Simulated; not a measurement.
Crystal: TiS2.

```xyz
3
Lattice="3.4120 0.0000 0.0000 -1.7060 2.9549 0.0000 0.0000 0.0000 5.6950" Properties=species:S:1:pos:R:3 pbc="T T T"
Ti    0.0000    0.0000    0.0000
S     1.7060    0.9850    4.2713
S     0.0000    1.9699    1.4238
```

Program: an electronic-structure code. Alike in all runs: task band structure; potentials or basis built-in PAW; no spin polarisation; cell as given; k mesh 5 × 5 × 3; smearing fermi-dirac 0.05 eV; the mesh is coarse, so values aren't converged.

**Question.** Order these runs on this cell by their pressure, lowest first.
A. level HSE06; cutoff (eV) 420
B. level HF; cutoff (eV) 420
C. level B3LYP; cutoff (eV) 420
D. level r2SCAN50; cutoff (eV) 500

**Answer.** D (-2.5 GPa), A (-1.0 GPa), C (3.0 GPa), B (6.7 GPa).

Caveats: all runs use coarse meshes; the PAW data sets come from PBE, with cores solved anew for the run's functional, which leaves a small shift of forces and pressure; the thresholds are loose for stress.

Runs at the PBE level aren't shown here.

Timing: 4 timed runs behind this (inputs of 3 atoms) needed 1.8 to 2.5 min of wall time each, on 2 threads of Intel Xeon Platinum 8375C (Ice Lake) or Intel Xeon Platinum 8488C (Sapphire Rapids). The hosts were shared, so the times are rough. The program was a development build.
